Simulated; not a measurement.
Crystal: CaIn.

```
CELL_PARAMETERS angstrom
3.84337 0.00000 0.00000
0.00000 3.84337 0.00000
0.00000 0.00000 3.84337
ATOMIC_POSITIONS crystal
In 0.50000 0.50000 0.50000
Ca 0.00000 0.00000 0.00000
```

The cell comes from a database or a generator and needn't be the stable form of this composition.

```yaml
Program: an electronic-structure code
Task: relaxation of cell and atoms
Functional: PBEsol
Potentials_or_basis: all-electron LAPW, scalar-relativistic
Basis_error_allowed: 0.001 eV/atom
k_mesh: 7 × 7 × 7
Occupations: fermi-dirac, width 0.05 eV
Spin: no spin polarisation
```

At the start: volume 28.39 Å³/atom.

Problem. Where does the relaxation end?

Solution. Over 4 steps the energy falls by 5.1 meV/atom and the volume is 27.27 Å³/atom (-3.9 %); space group Pm-3m (No. 221, to 0.05 Å).

Step by step:
```csv
step,energy change (eV),largest force (eV/Å),volume (Å³)
1,0.0000,0.0000,56.77
2,-0.0101,0.0000,54.85
3,-0.0102,0.0000,54.54
4,-0.0102,0.0000,54.54
```

Final structure:
```xyz
2
Lattice="3.7924 0.0000 0.0000 0.0000 3.7924 0.0000 0.0000 0.0000 3.7924" Properties=species:S:1:pos:R:3 pbc="T T T"
In    1.8962    1.8962    1.8962
Ca    0.0000    0.0000    0.0000
```

Time and hardware: the PBEsol cell relaxation behind this (2 atoms in its input) took 8.9 s of wall time on one thread of Arm Neoverse V2, with a peak memory of 0.26 GiB. Command: `dft run input.yaml --threads 1 --pin off --max-ram 3072MiB --backend cpu --events-out ev --progress --plain --runs-dir out`. The host was shared with other jobs. The program was a development build.
